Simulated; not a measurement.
# ¹¹³In nuclear quadrupole resonance in Ba₃InB₃O₉

Cell: a Materials Project structure (computed, not necessarily an observed phase).

```cif
data_Ba3InB3O9
_symmetry_space_group_name_H-M 'R-3:H'
_symmetry_Int_Tables_number 148
_cell_length_a 12.8232
_cell_length_b 12.8232
_cell_length_c 9.4288
_cell_angle_alpha 90.000
_cell_angle_beta 90.000
_cell_angle_gamma 120.000
loop_
_atom_site_label
_atom_site_type_symbol
_atom_site_symmetry_multiplicity
_atom_site_Wyckoff_symbol
_atom_site_fract_x
_atom_site_fract_y
_atom_site_fract_z
Ba Ba 18 f 0.1369 0.3719 0.5280
In7 In 3 a 0.0000 0.0000 0.0000
In8 In 3 b 0.0000 0.0000 0.5000
B B 18 f 0.9443 0.1301 0.2649
O15 O 18 f 0.8834 0.0309 0.3545
O21 O 18 f 0.9875 0.2452 0.3135
O27 O 18 f 0.9499 0.1118 0.1201
```

One atom of each set is listed; the run and its k-mesh use a cell of 32 atoms with edges of 8.04, 8.04, 8.04 Å.

The numbers come from a DFT calculation (r2SCAN, plane waves and PAW, scalar-relativistic, 500 eV cutoff, Γ-centred 4×4×4 k-points, Fermi–Dirac smearing 0.02 eV).

¹¹³In: I = 9/2, Q = 761.0 mb (year-2017 value). Static lattice, zero field.

Sites with a gradient: In7 (1 atom; 6 O at 2.16 Å); In8 (1 atom; 6 O at 2.21 Å).

Question: The simulated spectrum has lines at 0.896, 1.79, 2.69, 3.41, 3.58, 6.81, 10.2, 13.6 MHz. Sort them into the sets that belong together, and say which site each set most likely comes from.

Answer: For I = 9/2 and η = 0 the lines are |C_Q|/24 times 1, 2, 3 and 4; η shifts the lowest up most. In7: 0.896, 1.79, 2.69, 3.58 MHz (|C_Q| = 21.5 MHz, η = 0.00). In8: 3.41, 6.81, 10.2, 13.6 MHz (|C_Q| = 81.7 MHz, η = 0.00).

The sites follow from the calculation. An axis of threefold or higher order runs through In7 and In8, so V_zz lies along it and η is zero. Like point charges on the first shell alone (each adding as 1/d³) would put In7 above In8: the covalent part of each bond and the atoms beyond the first shell count as well.

Without spin–orbit coupling (the program notes it for In) the gradients can shift by some per cent, and by up to a factor of two, as the program warns.

The run took 6.3 min of wall time (6.4 min of CPU time) and 2.1 GiB at its peak, on 1 thread of Intel Xeon Processor @ 2.50GHz (Skylake/Cascade Lake) (x86_64; 62 cores open to the job, memory cap 3.0 GiB, no GPU), a shared host with a load of 0.9 a core.
